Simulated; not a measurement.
# MoN: a fit and a missing row

MoN, P-6m2, a = 2.863 Å, c = 2.839 Å. The structure is a Materials Project entry; whether it is the stable form wasn't checked. The program: r2SCAN, PAW, 500 eV, Γ-centred 18×18×14 mesh on 2 atoms, Gaussian smearing 0.10 eV; no spin polarisation. Shape and atoms are relaxed at each volume; pressure is positive in compression.

| V (Å³/atom) | P (GPa) |
| --- | --- |
| 9.470 | 26.01 |
| 9.772 | 11.95 |
| 10.074 | 0.00 |
| 10.376 | ? |
| 10.679 | -18.78 |

Problem. Take V0 = 10.074 Å³/atom, fit the third-order Birch–Murnaghan form to the other rows, and predict the missing pressure.

Solution. With the Eulerian strain f = ½[(V0/V)^(2/3) − 1] and y = P/[3f(1 + 2f)^(5/2)], the form is the line y = B0 + 1.5 B0 (B0′ − 4) f. Rows (f, y): 0.02104, 371.7; 0.01025, 369.4; -0.01907, 361.8. Means f = 0.004073, y = 367.63; Σ(Δf)² = 0.0008616, ΣΔfΔy = 0.2149; the slope is their ratio. y = 366.6 + 249.4 f GPa, so B0 = 366.6 GPa and B0′ = 4 + 2 × (249.4)/(3 × 366.6) = 4.45. At V = 10.376, f = -0.00975, y = 364.17 and P = -10.14 GPa. The run gave -10.16 GPa, so the fit is 0.02 GPa too high, a small miss on the scale of the series.

Spin polarisation was left out, and a magnetic state may lie lower.

Cost: 5 runs of about 4.9 core-minutes in all, on Intel Xeon Platinum 8488C (Sapphire Rapids) (shared hosts).